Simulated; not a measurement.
# PbF2: which input changes reach the field gradients?

Cell: a structure deposited in the COD, its atoms then relaxed with PBE in this cell.

Space group Pnma (No. 62); a = 6.4269, b = 3.8910, c = 7.6357 Å.

| site | Wyckoff | site symmetry | x | y | z |
| --- | --- | --- | --- | --- | --- |
| Pb | 4c | .m. | 0.7447 | 0.7500 | 0.1063 |
| F5 | 4c | .m. | 0.1409 | 0.7500 | 0.0667 |
| F9 | 4c | .m. | 0.5260 | 0.7500 | 0.8430 |

One atom of each set is listed.

Reference run. The numbers come from a DFT calculation (PBE, plane waves and PAW, scalar-relativistic, 420 eV cutoff, Γ-centred 3×5×3 k-points, Fermi–Dirac smearing 0.02 eV).

It gives V_zz (10²¹ V/m²) Pb -3.96 (η 0.59), F5 -1.87 (η 0.54), among others. Each of these runs changes the input as listed (caps on SCF iterations aside):

A. scf.convergence.dr2_threshold: not typed → 1e-08; basis.ecutwfc: not typed → 200 eV; hamiltonian.pseudopotentials: {kind: paw} → {kind: nc}
B. scf.occupations.width: 0.02 → 0.01; scf.mixing.algorithm: not typed → broyden; scf.mixing.beta: not typed → 0.2; kpoints.mp_grid.grid: [3, 5, 3] → [2, 2, 2]

(1) Which of these changes matter for the gradients?

Answers

(1) 

```csv
run,Pb V_zz (η),F5 V_zz (η),"largest change of a gradient tensor, all atoms",note
A,–,–,–,refused: output.efg without hamiltonian.pseudopotentials.kind: paw|paw_fr|all_electron or hamiltonian.pseudopotentials.kind: all_electron — the all-electron EFG reconstruction …
B,-3.95 (0.62),1.92 (0.96),0.50,converged; mesh coarser than the reference's; on F5 the largest value lies along another axis
```

Run B moves a gradient tensor by up to 0.50, on F5 (V_zz from -1.87 to 1.92); against its own size the tensor moves most on F9 among sites above 0.3 (by 0.46, V_zz from -0.94 to 1.12).

In run B the shift comes from kpoints.mp_grid.grid: the other keys steer the path to self-consistency or leave the density as it is (the gap is far wider than the smearing).

On the reference run: Spin–orbit coupling is left out, which by the program's warning shifts gradients at and beside heavy atoms such as Pb by some per cent, and by up to a factor of two.
